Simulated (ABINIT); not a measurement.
NbB2:

```
CELL_PARAMETERS angstrom
3.08600 0.00000 0.00000
-1.54300 2.67255 0.00000
0.00000 0.00000 3.30600
ATOMIC_POSITIONS crystal
Nb 0.00000 0.00000 0.00000
B 0.66667 0.33333 0.50000
B 0.33333 0.66667 0.50000
```

Base run:

```yaml
Program: ABINIT 10.8.3 (patched build)
Functional: r2SCAN
Potentials_or_basis: PseudoDojo NC SR PBE v0.4.1 standard
Cutoff: 1333 eV
k_mesh: 10 × 10 × 8
Occupations: fermi-dirac, width 0.05 eV
Spin: no spin polarisation
```

Its results: band gap on the k mesh none (metal or under the smearing width); pressure 4.3 GPa.

Question: The run is repeated on the same cell with these changes: potentials or basis from PseudoDojo NC SR PBE v0.4.1 standard to SG15 NC PBE v1.2. What comes out?

Answer: Band gap on the k mesh none (metal or under the smearing width); pressure 3.7 GPa.

Caveats: the potentials were made for another functional, which shifts forces and pressure; a meta-GGA on potentials with a model core is unreliable (some runs).

Of two timed runs behind this (r2SCAN single point; inputs of 3 atoms), the shorter needed 69 s of wall time and the longer 3.9 min, on 4 MPI ranks of Arm Neoverse V1. Launch command: `mpirun --bind-to none -np 4 abinit run.abi > log 2>&1`. The hosts were shared, so the times are rough.
